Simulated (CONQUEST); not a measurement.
The system is Ag.

```
CELL_PARAMETERS angstrom
2.88888 0.00000 0.00000
0.00000 2.88888 0.00000
0.00000 0.00000 4.08550
ATOMIC_POSITIONS crystal
Ag 0.00000 0.00000 0.00000
Ag 0.50000 0.50000 0.50000
```

- Program: CONQUEST 1.3
- Task: single point
- Functional: PBE
- Potentials or basis: PseudoDojo NC PBE, SZ, grid cutoff 120 Ha
- k mesh: 9 × 9 × 7
- Occupations: fermi-dirac, width 0.05 eV
- Spin: no spin polarisation

On this cell: pressure 19.7 GPa; largest force zero by symmetry; band gap on the k mesh none (metal or under the smearing width).

The same run follows on a disturbed copy (atoms of the box moved at random, drawn with an rms of 0.05 Å):

```xyz
2
Lattice="2.8889 0.0000 0.0000 0.0000 2.8889 0.0000 0.0000 0.0000 4.0855" Properties=species:S:1:pos:R:3 pbc="T T T"
Ag   -0.0468    0.0103    0.0221
Ag    1.4437    1.4230    2.0567
```

Q: What changes?

A: The energy (extrapolated to zero smearing) moves by +2.6 meV/atom; pressure 19.9 GPa; largest force 0.187 eV/Å; band gap on the k mesh none (metal or under the smearing width).

Forces on the atoms (eV/Å):
```
Ag   0.136 -0.090 -0.091
Ag  -0.136  0.090  0.055
```

The forces don't sum to zero, so they hold noise of the program's grid.

Caveats: the atomic basis is small; the basis of atomic orbitals isn't converged, which shifts pressures, moduli and gaps; the box holds several primitive cells, so bands are folded and the points are those of the box's own zone (some runs); so large a pressure means that the cell lies far from this level's equilibrium, or that cutoff or potentials fall short (some runs); the run breaks the cell's symmetry a little (some runs).

Run times: of two timed runs behind this (PBE single point), the shorter needed 12 s of wall time and the longer 14 s, on one thread of Intel Xeon 6975P-C (Granite Rapids). Launch command: `Conquest`. The hosts were shared with other jobs, which can slow a run.
